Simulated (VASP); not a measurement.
# TiS (P-6m2) in VASP: a series of runs

The runs below take TiS through relaxation of cell and atoms, with RPBE+U, PBEsol.

Program: VASP 6.6.1. These are calculated values, not measurements. Logs are shortened: lines on timing, memory, paths and dates and some standing lists are left out, and cuts for length are marked.

### 1 The structure

Symmetry: P-6m2, No. 187, hexagonal system. Conventional cell: a = 3.267 Å, b = 3.267 Å, c = 3.217 Å, α = 90.00°, β = 90.00°, γ = 120.00°. Ti (site symmetry -6m2) is surrounded by 6 S at 2.48 Å. S (site symmetry -6m2) has 6 Ti at 2.48 Å as nearest neighbours.

The cell comes from a database or a generator and needn't be the stable form of this composition.

### 2 Relaxation of cell and atoms, RPBE+U, target pressure 2 GPa, at which the enthalpy is minimised

Contents of INCAR:

```
ALGO     = Normal         # electronic algorithm
EDIFF    = 1E-6           # SCF threshold, eV
EDIFFG   = 0.001          # ionic threshold
ENCUT    = 600            # plane-wave cutoff, eV
GGA      = RP             # functional
IBRION   = 2              # ionic algorithm
ISIF     = 3              # what is computed and relaxed
ISMEAR   = 0              # smearing method
LASPH    = T              # aspherical terms in the spheres
LCHARG   = F              # write CHGCAR
LDAU     = T              # DFT+U
LDAUJ    = 0 0          
LDAUL    = 2 -1           # shell
LDAUPRINT= 1            
LDAUTYPE = 2            
LDAUU    = 1 0            # U, eV
LMAXMIX  = 4              # l up to which the mixer works
LREAL    = F              # projectors in reciprocal space
LWAVE    = F              # write WAVECAR
NELM     = 100            # most SCF steps
NSW      = 60             # ionic steps
PREC     = Accurate       # precision mode
PSTRESS  = 20           
SIGMA    = 0.01           # smearing width, eV
```

Contents of KPOINTS:

```
k-points
0
Gamma
  9 9 8
```

Contents of POSCAR:

```
TiS
1.0
    3.2671707815      0.0000000000      0.0000000000
   -1.6335853908      2.8294528953      0.0000000000
    0.0000000000      0.0000000000      3.2170621100
Ti S
1 1
Direct
    0.6666666667      0.3333333333      0.0000000000
    0.0000000000      0.0000000000      0.5000000000
```

Potentials or basis: VASP PAW PBE potentials, release 64 (Ti_sv, S).

Launch:

```console
$ cat potpaw_PBE.64/Ti_sv/POTCAR potpaw_PBE.64/S/POTCAR > POTCAR
$ mpirun -np 1 vasp_std > vasp.out
```

OUTCAR:

```text
EDIFF = 1E-6
   EDIFFG = 0.001
   ENCUT = 600
   GGA = RP
   IBRION = 2
   ISIF = 3
   ISMEAR = 0
   LASPH = T
   LREAL = F
   NELM = 100
   NSW = 60
   PREC = Accurate
   PSTRESS = 20

 ion  position               nearest neighbor table
   1  0.667  0.333  0.000-   2 2.48   2 2.48   2 2.48   2 2.48   2 2.48   2 2.48
   2  0.000  0.000  0.500-   1 2.48   1 2.48   1 2.48   1 2.48   1 2.48   1 2.48

  LATTYP: Found a hexagonal cell.
 ALAT       =     3.2671707815
 C/A-ratio  =     0.9846629776

  Lattice vectors:

 A1 = (   3.2671707815,   0.0000000000,   0.0000000000)
 A2 = (  -1.6335853908,   2.8294528953,   0.0000000000)
 A3 = (   0.0000000000,   0.0000000000,   3.2170621100)

Analysis of symmetry for initial positions (statically):
=====================================================================
 Subroutine PRICEL returns:
 Original cell was already a primitive cell.

 Routine SETGRP: Setting up the symmetry group for a
 hexagonal supercell.

 Subroutine GETGRP returns: Found 12 space group operations
 (whereof 12 operations were pure point group operations)
 out of a pool of 24 trial point group operations.

The static configuration has the point symmetry D_3h.

Analysis of symmetry for dynamics (positions and initial velocities):
=====================================================================
 Subroutine PRICEL returns:
 Original cell was already a primitive cell.

 Routine SETGRP: Setting up the symmetry group for a
 hexagonal supercell.

 Subroutine GETGRP returns: Found 12 space group operations
 (whereof 12 operations were pure point group operations)
 out of a pool of 24 trial point group operations.

The dynamic configuration has the point symmetry D_3h.

 Subroutine INISYM returns: Found 12 space group operations
 (whereof 12 operations are pure point group operations),
 and found     1 'primitive' translations

----------------------------------------------------------------------------------------

                                     Primitive cell

  volume of cell :      29.7395

  direct lattice vectors                    reciprocal lattice vectors
     3.267170781  0.000000000  0.000000000     0.306075215  0.176712608  0.000000000
    -1.633585391  2.829452895  0.000000000     0.000000000  0.353425216  0.000000000
     0.000000000  0.000000000  3.217062110     0.000000000  0.000000000  0.310842615

  length of vectors
     3.267170781  3.267170782  3.217062110     0.353425216  0.353425216  0.310842615

  position of ions in fractional coordinates (direct lattice)
     0.666666667  0.333333333  0.000000000
     0.000000000  0.000000000  0.500000000

  ion indices of the primitive-cell ions
   primitive index   ion index
                 1           1
                 2           2

----------------------------------------------------------------------------------------

 KPOINTS: k-points

Automatic generation of k-mesh.
 Grid dimensions read from file:
 generate k-points for:    9    9    8

 Generating k-lattice:

  Cartesian coordinates                     Fractional coordinates (reciprocal lattice)
     0.034008357  0.019634734  0.000000000     0.111111111 -0.000000000  0.000000000
     0.000000000  0.039269468  0.000000000     0.000000000  0.111111111  0.000000000
     0.000000000  0.000000000  0.038855327     0.000000000  0.000000000  0.125000000

  Length of vectors
     0.039269468  0.039269468  0.038855327

  Shift w.r.t. Gamma in fractional coordinates (k-lattice)
     0.000000000  0.000000000  0.000000000

 Subroutine IBZKPT returns following result:
 ===========================================

 Found     60 irreducible k-points:

 Following reciprocal coordinates:
            Coordinates               Weight
  0.000000  0.000000  0.000000      1.000000
  0.111111  0.000000  0.000000      6.000000
  0.222222  0.000000  0.000000      6.000000
  0.333333  0.000000  0.000000      6.000000
  0.444444  0.000000  0.000000      6.000000
  0.111111  0.111111  0.000000      6.000000
[... 16 lines left out ...]
  0.333333  0.222222  0.125000     24.000000
  0.333333  0.333333  0.125000      4.000000
 [... further k-points ...]
   k-points           NKPTS =     60   k-points in BZ     NKDIM =     60   number of bands    NBANDS=     13
   number of dos      NEDOS =    301   number of ions     NIONS =      2
   total plane-waves  NPLWV =  21952
   dimension x,y,z NGX =    28 NGY =   28 NGZ =   28
   dimension x,y,z NGXF=    56 NGYF=   56 NGZF=   56
   ions per type =               1   1
   NGX,Y,Z   is equivalent  to a cutoff of  14.25, 14.25, 14.47 a.u.
   NGXF,Y,Z  is equivalent  to a cutoff of  28.49, 28.49, 28.94 a.u.
 SYSTEM =  unknown system
   PREC   = accura    normal or accurate (medium, high low for compatibility)
   ISTART =      0    job   : 0-new  1-cont  2-samecut
   ICHARG =      2    charge: 1-file 2-atom 10-const
   ISPIN  =      1    spin polarized calculation?
   LNONCOLLINEAR =      F non collinear calculations
   LSORBIT =      F    spin-orbit coupling
   LASPH  =      T    aspherical Exc in radial PAW
   ENCUT  =  600.0 eV  44.10 Ry    6.64 a.u.   6.53  6.53  6.43*2*pi/ulx,y,z
   NELM   =    100;   NELMIN=  2; NELMDL= -5     # of ELM steps
   EDIFF  = 0.1E-05   stopping-criterion for ELM
   LREAL  =      F    real-space projection
   EDIFFG = 0.1E-02   stopping-criterion for IOM
   NSW    =     60    number of steps for IOM
   IBRION =      2    ionic relax: 0-MD 1-quasi-New 2-CG
   NFREE  =      1    steps in history (QN), initial steepest desc. (CG)
   ISIF   =      3    stress and relaxation
   ISYM   =      2    0-nonsym 1-usesym 2-fastsym
   POTIM  = 0.5000    time-step for ionic-motion
   TEBEG  =    0.0;   TEEND  =   0.0 temperature during run
   PSTRESS=   20.0 pullay stress
   NELECT =      18.0000    total number of electrons
   NUPDOWN=      -1.0000    fix difference up-down
   EMIN   =  10.00;   EMAX   =-10.00  energy-range for DOS
   EFERMI =   0.00;   METHOD = LEGACY
   ISMEAR =     0;   SIGMA  =   0.01  broadening in eV -4-tet -1-fermi 0-gaus
   EFERMI_NEDOS =   21; number of points for ismear=-14 and -15
   IALGO  =     38    algorithm
   IMIX   =      4    mixing-type and parameters
     AMIX     =   0.40;   BMIX     =  1.00
     AMIX_MAG =   1.60;   BMIX_MAG =  1.00
  volume/ion in A,a.u.               =      14.87       100.35
  Fermi-wavevector in a.u.,A,eV,Ry     =   1.384802  2.616897 26.091582  1.917677
  Thomas-Fermi vector in A             =   2.509272
   LORBIT       =      0    0 simple, 1 ext, 2 COOP (PROOUT), +10 PAW based schemes
 LDA+U is selected, type is set to LDAUTYPE =  2
   angular momentum for each species LDAUL =     2   -1
   U (eV)           for each species LDAUU =   1.0  0.0
   J (eV)           for each species LDAUJ =   0.0  0.0
   GGA     = RP    functional components
   LHFCALC =     F    Hartree Fock is set to
   AEXX    =    0.0000 exact exchange contribution
   IVDW    =     0    specifies the selected vdW correction
   LEPSILON=     F    determine dielectric tensor
   LRPA    =     F    only Hartree local field effects (RPA)
 conjugate gradient relaxation of ions
 non-spin polarized calculation
 Gauss-broadening in eV      SIGMA  =   0.01
  energy-cutoff  :      600.00
  volume of cell :       29.74
 maximum number of plane-waves:      1021
 NGX is ok and might be reduce to    28
   NGX = 13   NGY = 13   NGZ = 13

--------------------------------------- Ionic step        1  -------------------------------------------

 number of electron      18.0000001 magnetization

 Free energy of the ion-electron system (eV)
  ---------------------------------------------------
  ext. energy  EPLUGINS =         0.00000000
  ---------------------------------------------------
  free energy    TOTEN  =       -15.21749238 eV

  energy without entropy =      -15.21747496  energy(sigma->0) =      -15.21748367

 E-fermi :  10.1539     XC(G=0): -11.6442

 val. band max:       10.0145003267   @ k =   0.0000   0.0000   0.5000
 cond. band min:      10.1637348853   @ k =   0.1111   0.0000   0.3750
 fundamental gap:      0.1492345586
 Fermi energy:        10.1539461834

 k-point     1 :       0.0000    0.0000    0.0000
  band No.  band energies     occupation
      1     -47.6309      2.00000
      2     -23.8707      2.00000
      3     -23.6958      2.00000
      4     -23.6958      2.00000
      5      -5.7917      2.00000
      6       6.8518      2.00000
      7       6.8518      2.00000
      8       7.2205      2.00000
      9       7.9024      2.00000
     10      11.4435      0.00000
     11      11.4435      0.00000
     12      12.6449      0.00000
     13      12.6449      0.00000
[... 437 lines left out ...]
  energy  without entropy=      -13.2777845779  energy(sigma->0) =      -13.27779735

  enthalpy is  TOTEN    =       -12.8909334337 eV   P V=        0.3868766979

atom =   1  type =  1  l = 2

 onsite density matrix

spin component  1

  0.2171  0.0000  0.0000  0.0000 -0.0000
  0.0000  0.1510  0.0000 -0.0000  0.0000
  0.0000  0.0000  0.2338 -0.0000  0.0000
  0.0000 -0.0000 -0.0000  0.1510 -0.0000
 -0.0000  0.0000  0.0000 -0.0000  0.2171

spin component  2

  0.2171  0.0000  0.0000  0.0000 -0.0000
  0.0000  0.1510  0.0000 -0.0000  0.0000
  0.0000  0.0000  0.2338 -0.0000  0.0000
  0.0000 -0.0000 -0.0000  0.1510 -0.0000
 -0.0000  0.0000  0.0000 -0.0000  0.2171

 occupancies and eigenvectors

  o =  0.1510  v = -0.0000  0.5696 -0.0000  0.8219 -0.0000  0.0000  0.0000  0.0000  0.0000  0.0000      0.0000  0.0000  0.0000  0.0000  0.0000  0.0000  0.0000  0.0000  0.0000  0.0000
  o =  0.1510  v =  0.0000  0.0000  0.0000  0.0000  0.0000 -0.0000  0.5696 -0.0000  0.8219 -0.0000      0.0000  0.0000  0.0000  0.0000  0.0000  0.0000  0.0000  0.0000  0.0000  0.0000
  o =  0.1510  v =  0.0000 -0.8219  0.0000  0.5696 -0.0000  0.0000  0.0000  0.0000  0.0000  0.0000      0.0000  0.0000  0.0000  0.0000  0.0000  0.0000  0.0000  0.0000  0.0000  0.0000
  o =  0.1510  v =  0.0000  0.0000  0.0000  0.0000  0.0000  0.0000 -0.8219  0.0000  0.5696 -0.0000      0.0000  0.0000  0.0000  0.0000  0.0000  0.0000  0.0000  0.0000  0.0000  0.0000
  o =  0.2171  v =  0.0000  0.0000  0.0000  0.0000  0.0000 -0.8907 -0.0000  0.0000 -0.0000 -0.4545      0.0000  0.0000  0.0000  0.0000  0.0000  0.0000  0.0000  0.0000  0.0000  0.0000
  o =  0.2171  v = -0.8907 -0.0000  0.0000 -0.0000 -0.4545  0.0000  0.0000  0.0000  0.0000  0.0000      0.0000  0.0000  0.0000  0.0000  0.0000  0.0000  0.0000  0.0000  0.0000  0.0000
  o =  0.2171  v =  0.4545 -0.0000 -0.0000 -0.0000 -0.8907  0.0000  0.0000  0.0000  0.0000  0.0000      0.0000  0.0000  0.0000  0.0000  0.0000  0.0000  0.0000  0.0000  0.0000  0.0000
  o =  0.2171  v =  0.0000  0.0000  0.0000  0.0000  0.0000  0.4545 -0.0000 -0.0000 -0.0000 -0.8907      0.0000  0.0000  0.0000  0.0000  0.0000  0.0000  0.0000  0.0000  0.0000  0.0000
  o =  0.2338  v =  0.0000  0.0000  0.0000  0.0000  0.0000 -0.0000 -0.0000 -1.0000  0.0000 -0.0000      0.0000  0.0000  0.0000  0.0000  0.0000  0.0000  0.0000  0.0000  0.0000  0.0000
  o =  0.2338  v = -0.0000 -0.0000 -1.0000  0.0000 -0.0000  0.0000  0.0000  0.0000  0.0000  0.0000      0.0000  0.0000  0.0000  0.0000  0.0000  0.0000  0.0000  0.0000  0.0000  0.0000

 number of electron      17.9999999 magnetization

 Free energy of the ion-electron system (eV)
  ---------------------------------------------------
  ext. energy  EPLUGINS =         0.00000000
  ---------------------------------------------------
  free energy    TOTEN  =       -13.27555712 eV

  energy without entropy =      -13.27551637  energy(sigma->0) =      -13.27553674

 E-fermi :   9.9041     XC(G=0): -11.5384

 val. band max:        9.7665742825   @ k =   0.0000   0.0000   0.3750
 cond. band min:       9.9139160358   @ k =   0.1111   0.0000   0.3750
 fundamental gap:      0.1473417533
 Fermi energy:         9.9040669602

 k-point     1 :       0.0000    0.0000    0.0000
  band No.  band energies     occupation
      1     -47.9395      2.00000
      2     -24.1788      2.00000
      3     -24.0046      2.00000
      4     -24.0046      2.00000
      5      -5.9294      2.00000
      6       6.6366      2.00000
      7       6.6366      2.00000
      8       6.9417      2.00000
      9       7.7077      2.00000
     10      11.1475      0.00000
     11      11.1475      0.00000
     12      12.2952      0.00000
     13      12.2952      0.00000
[... 403 lines left out ...]
  energy  without entropy=      -13.2755163703  energy(sigma->0) =      -13.27553674

  enthalpy is  TOTEN    =       -12.8964583515 eV   P V=        0.3790987675

 reached required accuracy - stopping structural energy minimisation
```

Run time: 70 s. Hardware: 1 thread of Intel Xeon Platinum 8259CL at 2.50GHz (Skylake/Cascade Lake), shared host; peak memory 0.18 GiB.

Results:

```yaml
Free_energy: -13.2756 eV
Relaxed_volume: 15.18 Å³/atom
Relaxed_cell: a = 3.288 Å, b = 3.288 Å, c = 3.243 Å, α = 90.00°, β = 90.00°, γ = 120.00°
Space_group_after_relaxing_to_0.05_Å: P-6m2 (No. 187)
Energy_change_on_relaxing_the_enthalpy_is_what_falls: -6.9 meV/atom
Ionic_steps: 3
Pressure_after_relaxing: 2.0 GPa
Band_gap_on_the_k_mesh: none (metal or under the smearing width)
```

Step by step:
| step | energy change (eV) | largest force (eV/Å) | pressure (GPa) | volume (Å³) |
| --- | --- | --- | --- | --- |
| 1 | 0.0000 | 0.0000 | 5.09 | 29.74 |
| 2 | -0.0161 | 0.0000 | -0.72 | 30.99 |
| 3 | -0.0139 | 0.0000 | 1.95 | 30.37 |

Final structure:
```xyz
2
Lattice="3.2883 0.0000 0.0000 -1.6442 2.8478 0.0000 0.0000 0.0000 3.2430" Properties=species:S:1:pos:R:3 pbc="T T T"
Ti    1.6442    0.9493    3.2430
S     0.0000    0.0000    1.6215
```

Eigenvalues of the final occupation matrices:
```csv
site,spin,trace,eigenvalues
site 1 d,1,0.97,0.15 0.15 0.22 0.22 0.23
site 1 d,2,0.97,0.15 0.15 0.22 0.22 0.23
```

Caveat: the cell is relaxed towards a set pressure, so the enthalpy falls and the energy may rise; the PAW data sets were made with another functional, which shifts forces and pressure a little; U without spin polarisation on a metal has little footing.

(Continued in part 2 of 2.)
